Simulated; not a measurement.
CrN, single point

The cell (4 atoms) is CrN as a measured crystal structure (space group Fm-3m, primitive cell doubled). The computed pressure is over 10 GPa in size, so the cell is far from the computed equilibrium volume (the chosen U may not suit it). Source: COD entry 1008956; the sample's temperature and pressure aren't taken into account, and it need not be the stable phase.

Method: DFT, PBE+U, PAW, plane waves, scalar-relativistic.

The input:

```yaml
crystal:
  lattice:
    - [0.0, -2.074, -2.074]
    - [-4.148, -2.074, -2.074]
    - [0.0, 2.074, -2.074]
  atoms:
    - { symbol: Cr, position: [0.0, 0.0, 0.0], spin: 3.0 }
    - { symbol: Cr, position: [0.0, 0.5, 0.5], spin: -3.0 }
    - { symbol: "N", position: [0.5, 0.0, 0.5] }
    - { symbol: "N", position: [0.5, 0.5, 0.0] }
magnetization:
  spin_polarized: true
hamiltonian:
  xc: pbe
  pseudopotentials: { kind: paw }
  hubbard: { sites: [{ species: Cr, l: d, u_eff: 3.7 }] }
basis:
  ecutwfc: 420
kpoints:
  mp_grid: { grid: [9, 6, 8] }
scf:
  occupations: { method: fermi_dirac, width: 0.02 }
  lower_state_search: "off"
output:
  forces: true
  stress: true
```

Output (shortened):

```
Warning: crystal.symmetry: narrowed to the stabiliser of the k-point mesh — unitary ops 16 → 4, anti-unitary 16 → 4; excluded 24 operations that carry a point of the 9×6×8 mesh (shift [0, 0, 0]) off the mesh (the run samples exactly the mesh kpoints.mp_grid names, as under crystal.symmetry.detect: false, and its converged state has the mesh's symmetry, not the crystal's; [...]
Cr: projections on atomic orbitals take those of the free atom [Ne] 3s2 3p6 3d5 4s1, of charge +0.00 (hamiltonian.pseudopotentials.projection_atoms); the dataset's partial waves leave at most 7.0e-7 of an orbital's norm unspanned inside its sphere
N: projections on atomic orbitals take those of the free atom [He] 2s2 2p3, of charge +0.00 (hamiltonian.pseudopotentials.projection_atoms); the dataset's partial waves leave at most 9.3e-9 of an orbital's norm unspanned inside its sphere
Pseudopotentials: kind: paw
Pseudopotential: Cr, paw, valence charge 14, recommended cutoff 420 eV (normal), Cr.paw
Pseudopotential: N, paw, valence charge 5, recommended cutoff 420 eV (normal), N.paw
Functional definition: PBE
Crystal: 4 atoms, lattice volume = 35.685 Å³
Basis set: ecut = 420 eV, 681 PW (Γ), exchange–correlation on 40×72×40 points (8 copies of the dense FFT grid, shifted against one another)
Bands: 27, of which v1, the nominal top of the filled ones, is band 19 counted from 1 (18 counted from 0)
Symmetry: 4 space group operations
k-points: 140 of 432
Non-local potential: Cr, projectors of the file, l = 0: 3, l = 1: 2, l = 2: 3, l = 3: 1
Non-local potential: N, projectors of the file, l = 0: 2, l = 1: 2, l = 2: 1
Initial density: superposition of atomic densities (chi_scale 0.1, normalization cell, long waves kept (reshape's long-wave potential 0.00 eV rms))
Starting moments: Σ|m| = 6 μB on 2 of 4 sites
Initial wavefunctions: pseudopotential atomic-orbital guess
Functional: x = pbe(κ = 0.804, μ = 0.2195149727645171), c = pbe(β = 0.06672455060314922)
spin-down is spin-up translated by (0, 0.5, 0.5): one eigenproblem is solved per k-point and the antiferromagnetic symmetry of the starting moments is kept exactly by this SCF (crystal.symmetry.spin_inversion_symmetry: false solves both channels; [...]
SCF iter   1: F=—  HF=-7520.363407 eV  |F-HF|=—  |Δ(HF+E_count)|=         —  Δρ=9.24e-2 (↑9.24e-2 ↓9.24e-2)  dr2=1.18e1  dr2_m=3.65e-1  M=0.000 μB ∫|m|=5.859 μB  β_m=0.30  ethr=3.10e-3  ⟨swp⟩=3.5  Hψ=12817  notcnv=0
preconditioner: auto → Kerker (q_TF=auto, 2.757 Å⁻¹)  [metal: Δε(μ)=0.005 eV  Ē_g=10.627 eV  σ=0.020 eV  W_gap=0.06  n_scr=14 (ndim 8)  ℏωp=29.2 eV  f_vac=0.000  D(μ)=4.55/eV (n_scr^D=66)]
spin=Collinear: Kerker preconditioning applied to the charge; magnetization (m = ρ↑ − ρ↓) channel mixes plain (no charge-response kernel on spin).
SCF iter   2: F=—  HF=-7519.393531 eV  |F-HF|=—  |Δ(HF+E_count)|=   9.70e-1  Δρ=5.23e-2 (↑5.23e-2 ↓5.23e-2)  dr2=1.92e0  dr2_m=4.66e-1  M=0.000 μB ∫|m|=6.115 μB  β_m=0.30  ethr=3.10e-3  ⟨swp⟩=3.1  Hψ=8010  notcnv=0  defer=164
Mixer restart at iter 2: flushing history
spin-set hold released at iteration 2 (the charge has settled, or the pull on large starting moments outlasts its swing): the magnetisation degrees of freedom join the quasi-Newton model from the next iteration; the mixer history was flushed
SCF iter   3: F=—  HF=-7519.724731 eV  |F-HF|=—  |Δ(HF+E_count)|=   3.31e-1  Δρ=3.76e-2 (↑3.76e-2 ↓3.76e-2)  dr2=5.84e-1  dr2_m=2.93e-1  M=0.000 μB ∫|m|=6.147 μB  β_m=0.60  ethr=3.10e-3  ⟨swp⟩=2.0  Hψ=5866  notcnv=0  defer=152
SCF iter   4: F=—  HF=-7520.311724 eV  |F-HF|=—  |Δ(HF+E_count)|=   5.87e-1  Δρ=1.26e-2 (↑1.26e-2 ↓1.26e-2)  dr2=1.99e-1  dr2_m=1.05e-2  M=0.000 μB ∫|m|=6.043 μB  β_m=0.57  ethr=1.54e-3  ⟨swp⟩=2.9  Hψ=6826  notcnv=0  defer=152
SCF iter   5: F=—  HF=-7520.317199 eV  |F-HF|=—  |Δ(HF+E_count)|=   5.48e-3  Δρ=4.94e-3 (↑4.94e-3 ↓4.94e-3)  dr2=3.76e-3  dr2_m=5.57e-3  M=0.000 μB ∫|m|=6.011 μB  β_m=0.79  ethr=5.24e-4  ⟨swp⟩=2.6  Hψ=6556  notcnv=0  defer=142
SCF iter   6: F=—  HF=-7520.325924 eV  |F-HF|=—  |Δ(HF+E_count)|=   8.72e-3  Δρ=1.31e-3 (↑1.31e-3 ↓1.31e-3)  dr2=1.10e-3  dr2_m=2.53e-4  M=0.000 μB ∫|m|=5.945 μB  β_m=0.78  ethr=9.90e-6  ⟨swp⟩=2.0  Hψ=6916  notcnv=0  defer=142
SCF iter   7: F=—  HF=-7520.326860 eV  |F-HF|=—  |Δ(HF+E_count)|=   9.36e-4  Δρ=4.33e-4 (↑4.33e-4 ↓4.33e-4)  dr2=7.85e-5  dr2_m=2.85e-5  M=0.000 μB ∫|m|=5.929 μB  β_m=0.89  ethr=2.90e-6  ⟨swp⟩=3.0  Hψ=7235  notcnv=0  defer=142
SCF iter   8: F=—  HF=-7520.326945 eV  |F-HF|=—  |Δ(HF+E_count)|=   8.53e-5  Δρ=1.81e-4 (↑1.81e-4 ↓1.81e-4)  dr2=9.81e-6  dr2_m=7.38e-6  M=0.000 μB ∫|m|=5.923 μB  β_m=0.94  ethr=2.07e-7  ⟨swp⟩=2.0  Hψ=5154  notcnv=0  defer=142
SCF iter   9: F=—  HF=-7520.326947 eV  |F-HF|=—  |Δ(HF+E_count)|=   2.09e-6  Δρ=1.80e-5 (↑1.80e-5 ↓1.80e-5)  dr2=1.57e-7  dr2_m=3.86e-8  M=0.000 μB ∫|m|=5.922 μB  β_m=0.97  ethr=2.58e-8  ⟨swp⟩=2.8  Hψ=6159  notcnv=0  defer=142
SCF iter  10: F=-7520.326947 eV  HF=-7520.326947 eV  |F-HF|=5.86e-8  |Δ(HF+E_count)|=   1.29e-7  Δρ=8.63e-6 (↑8.63e-6 ↓8.63e-6)  dr2=9.32e-8  dr2_m=2.44e-9  M=0.000 μB ∫|m|=5.922 μB  ethr=2.63e-10  ⟨swp⟩=4.0  Hψ=10437  notcnv=0
SCF 1 converged in 10 iterations: F = -7520.326947 eV  dr2 = 9.32e-8
  greatest PAW one-centre occupation: 1.000 electrons in one spin orbital (limit 2), on the Cr atom at site 1 (counted from 0), in its partial waves of l = 0
SCF converged after 10 iterations
Magnetization: 0.0000 μB (19.0000 up, 19.0000 down)
Absolute magnetization: 5.9281 μB (∫|ρ↑−ρ↓|, with the PAW one-centre terms)
Spin contamination: 2.9174 ħ² per cell (⟨S²⟩ above its minimum at these occupations)
Per-site moments (μB) at R_I (Å): [(2.4218, 0.8555), (-2.4218, 0.8555), (-0.0030, 0.8555), (0.0030, 0.8555)]
Free energy (F): -7520.326947 eV
Harris-Foulkes:  -7520.326947 eV  (|F-HF|=5.86e-8)
Internal energy: -7520.326925 eV  (E = F + TS)
E sigma→0 (E₀):  -7520.326936 eV
Entropy (-TS):   -0.000023 eV (-0.006 meV/atom)
Fermi energy:    16.545945 eV
--- Per-component energies (eV) ---
  E_band       = -296.592582
  E_kinetic    = 947.571481
  E_local      = -2801.573528  (includes V_loc(G=0)·N_el)
  E_nonlocal   = 253.023419
  E_hartree    = 1169.779789
  E_xc         = -399.626048
  E_vxc        = -509.217578  (∫ρ·V_xc dr)
  E_hubbard    = 4.429445  (on-site DFT+U / exact-exchange correction)
  E_vhub       = -8.081196  (the Hubbard potential's part of the band-sum identity)
  E_paw        = -2646.836541  (= ΣΔE_a)
  E_vpaw       = -517.864158  (= ΣTr[D̂ρ^β])
  E_aug_tail   = 0.000828  (compensation charges beyond the density's cutoff)
  E_ewald      = -4047.095770
  E_smearing   = -0.000023  (= −TS)
  E_closure    = -0.000000  (closes the sum)
  Σ components = -7520.326947   (vs F -7520.326947, Δ=0.00e0)
--- Forces (eV/Å), atoms counted from 1 ---
  atom   1  Cr     0.00000000     0.00000000     0.00000000
  atom   2  Cr     0.00000000     0.00000000     0.00000000
  atom   3  N      0.00000000    -0.00000000     0.00000000
  atom   4  N      0.00000000     0.00000000    -0.00000000
  max |Σ_I F_I| component: 4.73e-30 eV/Å
--- Stress (GPa, compression-positive) ---
       11.977747      -0.003513      -0.003513
       -0.003507      13.991013       0.015587
       -0.003507       0.015587      13.991013
  P = ⅓ Tr σ = 13.3199 GPa (133.199 kbar)
```

Among 16 converged runs of this cell from various starts and settings, this end is the lowest found.

A static U favours moments and orbital order; the result depends on U and need not be the measured state. The mesh has less symmetry than the lattice, which lowers the symmetry of the run.

The run took 6.9 s on 2 threads of Arm Neoverse V1, with other jobs on the host, peak memory 0.53 GiB.
